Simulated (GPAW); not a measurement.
Runs of GPAW 26.7.0 on TePb. It takes space group Fm-3m (No. 225, cubic). The conventional cell has a = 6.462 Å, b = 6.462 Å, c = 6.462 Å, α = 90.00°, β = 90.00°, γ = 90.00°. Pb (site symmetry m-3m) has 6 Te at 3.23 Å as nearest neighbours. Te (site symmetry m-3m) is surrounded by 6 Pb at 3.23 Å. 

| task | level | potentials or basis | spin | cell | k mesh | cutoff (eV) | maxiter | optimizer | fmax | max steps | convergence | pressure (GPa) | V0 of scaled cells (Å³/atom) | relaxed volume (Å³/atom) | B0 (GPa) |
| --- | --- | --- | --- | --- | --- | --- | --- | --- | --- | --- | --- | --- | --- | --- | --- |
| relaxation of cell and atoms | PBE | GPAW PAW data sets (gpaw-data 1.2.1), pw | off | relaxed | 7 × 7 × 7 | 600 | 150 | BFGS | 0.02 eV/Å | 40 | density=1e-05 forces=0.0001 | 0.1 | - | 35.15 | - |
| equation of state | WC | PAW data sets generated in the run's folder for this functional, pw | off | as given | 6 × 6 × 6 | 600 | 150 | - | - | - | - | - | (c) | - | 46 |
| relaxation of cell and atoms | PBEsol+D3(BJ)+ATM | PAW data sets generated in the run's folder for this functional, pw | off | relaxed | 7 × 7 × 7 | 600 | 150 | BFGS | 0.02 eV/Å | 60 | density=1e-05 forces=0.0001 | 0.0 | - | 31.90 | - |
| relaxation of cell and atoms | PBEsol+D3(BJ) | PAW data sets generated in the run's folder for this functional, pw | off | relaxed | 7 × 7 × 7 | 600 | 150 | BFGS | 0.02 eV/Å | 60 | density=1e-05 forces=0.0001 | 0.0 | - | 31.78 | - |
| band structure | PBEsol | PAW data sets generated in the run's folder for this functional, pw | SOC, no magnetisation | as given | 7 × 7 × 7 | 600 | 150 | - | - | - | - | -0.7 | - | - | - |
| equation of state | PBE+D3 | GPAW PAW data sets (gpaw-data 1.2.1), pw | off | as given | 6 × 6 × 6 | 600 | 150 | - | - | - | - | - | 34.37 | - | (a) |
| relaxation of cell and atoms | PBEsol+D4 | PAW data sets generated in the run's folder for this functional, pw | off | relaxed | 7 × 7 × 7 | 600 | 150 | BFGS | 0.02 eV/Å | 60 | density=1e-05 forces=0.0001 | 0.0 | - | 32.37 | - |
| single point | LDA | the program's PAW data sets (release 1.2.1) made for this functional, pw | off | as given | 6 × 6 × 6 | 500 | 120 | - | - | - | default | (b) | - | - | - |

Alike in all rows: smearing fermi-dirac 0.05 eV.

Task: Estimate the missing entries.

Result: (a) 40; (b) -2.2; (c) 33.26.

Caveats: the real-space grid changes only in steps as the cell moves (some runs); spin-orbit coupling was added after a scalar SCF, so levels and gaps hold it while energy, forces, pressure and moments don't (some runs); the cutoff is short for stress and forces, so pressures can be off by a GPa or more (some runs).

Not every run made on this cell is shown here.

Cost: 8 timed runs behind this (inputs of 2 atoms) needed 8.4 s to 2.2 min of wall time each (median 75 s), on one thread of various AMD EPYC and Arm Neoverse processors. Among them: LDA single point, 8.4 s; PBE cell relaxation, 45 s; PBE+D3 equation of state, 59 s; PBEsol+D3(BJ) cell relaxation, 78 s; WC equation of state, 1.7 min; PBEsol+D4 cell relaxation, 2.2 min. The times give a sense of scale, and aren't a controlled comparison. The hosts were shared, so the times are rough.
